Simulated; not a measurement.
What moves the pressure of GaAs?

```
CELL_PARAMETERS angstrom
0.00000 2.82685 2.82685
2.82685 0.00000 2.82685
2.82685 2.82685 0.00000
ATOMIC_POSITIONS crystal
Ga 0.00000 0.00000 0.00000
As 0.75000 0.75000 0.75000
```

Atoms are numbered in the order listed.

The cell is COD entry 9008845, as deposited and not checked against the literature; nothing was relaxed.

Level of theory: DFT, PBE, all-electron LAPW, scalar-relativistic.

Numerical set-up: a Γ-centred 10×10×10 k mesh, Fermi–Dirac smearing of 0.08 eV, basis error target 1 meV/atom, no spin polarisation.

In this reference run the pressure is 3.3 GPa (positive in compression). Each change below is made alone, on the same k mesh, with fractional coordinates held unless an atom is moved; x, y and z are the Cartesian axes.

(1) Order the changes by the shift of the pressure, most negative first.
A. functional r2scan
B. spin-orbit coupling on
C. functional pbesol
D. atom 1 (Ga) moved by (0.2000, 0.0000, 0.0000) Å
E. volume scaled by 1.02
F. no relativity

## Answers

(1) C (-3.1 GPa), A (-2.7 GPa), E (-1.4 GPa), B (0.0 GPa), F (+0.7 GPa), D (+1.2 GPa).

Time and hardware: 7 timed runs behind this (inputs of 2 atoms) took 14 s to 1.8 min of wall time each (median 22 s), on one thread (processor not recorded). The program was a development build.
